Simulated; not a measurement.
Runs of the program on SiC (Moissanite 3C). It takes space group F-43m (No. 216, cubic). Conventional cell: a = 4.358 Å, b = 4.358 Å, c = 4.358 Å, α = 90.00°, β = 90.00°, γ = 90.00°. Around Si (site symmetry -43m) lie 4 C at 1.89 Å. C (site symmetry -43m) is surrounded by 4 Si at 1.89 Å.

| task | level | cell | k mesh | cutoff (eV) | smearing | basis error allowed | mesh quality | gap on the mesh (eV) | pressure (GPa) |
| --- | --- | --- | --- | --- | --- | --- | --- | --- | --- |
| band structure | LDA | as given | 10 × 10 × 10 | 350 | fermi-dirac 0.05 eV | 0.001 eV/atom | not flagged | 1.32 | -4.4 |
| relaxation of cell and atoms | PBEsol+D4 | relaxed | 10 × 10 × 10 | - | fermi-dirac 0.05 eV | 0.001 eV/atom | not flagged | 1.23 | 0.0 |
| single point | PBE | as given | 5 × 5 × 5 | 289 | fermi-dirac 0.06 eV | 0.004 eV/atom | coarse | 1.81 | (b) |
| single point | PBE | as given | 10 × 10 × 10 | 349 | gaussian 0.03 eV | 0.001 eV/atom | not flagged | 1.36 | 3.3 |
| elastic constants | LDA | as given | 7 × 7 × 7 | 375 | fermi-dirac 0.05 eV | 0.001 eV/atom | not flagged | 1.55 | -4.4 |
| band structure | RPBE | as given | 10 × 10 × 10 | 348 | fermi-dirac 0.05 eV | 0.001 eV/atom | not flagged | 1.37 | (a) |
| single point | PBE | as given | 10 × 10 × 10 | 349 | gaussian 0.02 eV | 0.001 eV/atom | not flagged | 1.36 | 3.3 |

Alike in all rows: potentials or basis all-electron LAPW, scalar-relativistic; no spin polarisation.

Problem. Estimate the missing entries.

Solution. (a) 6.5; (b) 3.4.

Caveats: some runs use coarse meshes; an odd mesh through Γ misses points on the zone boundary, where band edges often lie (some runs); the cell is more than 3 GPa from zero pressure, which shifts response properties (some runs).

Wall times with 2 atoms in the input: PBE single point (3 runs), 1.6 to 5.4 s each; RPBE band structure, 6.6 s; LDA band structure, 7.8 s; PBEsol+D4 cell relaxation, 14 s; LDA elastic-constant run, 42 s. They ran on one thread of Intel Xeon Platinum 8375C (Ice Lake). Launch command: `dft run input.yaml --threads 1 --pin off --max-ram 3072MiB --backend cpu --events-out ev --progress --plain --runs-dir out`. This isn't a like-for-like benchmark. The hosts were shared, and the program was a development build.
